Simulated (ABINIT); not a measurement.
The system is HfPd.

```
Hf Pd
1.0
     3.30558    0.00000    0.00000
     0.00000    3.30558    0.00000
     0.00000    0.00000    3.30558
Hf Pd
1 1
Direct
  0.00000 0.00000 0.00000
  0.50000 0.50000 0.50000
```

The cell comes from a database or a generator and needn't be the stable form of this composition.

Base run:

* Program: ABINIT 10.8.3 (patched build)
* Functional: AM05
* Potentials or basis: JTH PAW PBE v2.0
* Cutoff: 626 eV
* k mesh: 8 × 8 × 8
* Occupations: fermi-dirac, width 0.05 eV
* Spin: no spin polarisation

Its results: band gap on the k mesh none (metal or under the smearing width); pressure -3.7 GPa.

Problem. The run is repeated on the same cell with these changes: functional from AM05 to revPBE. What comes out?

Solution. Band gap on the k mesh none (metal or under the smearing width); pressure 5.5 GPa.

revPBE binds less tightly than AM05, so the same cell stands under more pressure.

Caveats: the PAW data sets were made with another functional, which shifts forces and pressure a little; spin-orbit coupling is left out, which moves the levels of the heavy elements.

Wall-clock times with 2 atoms in the input: revPBE band structure, 98 s; AM05 band structure, 99 s. They ran on one thread of Arm Neoverse V2. Launch command: `abinit run.abi > log 2>&1`. The times give a sense of scale, and aren't a controlled comparison. The hosts were shared with other jobs.
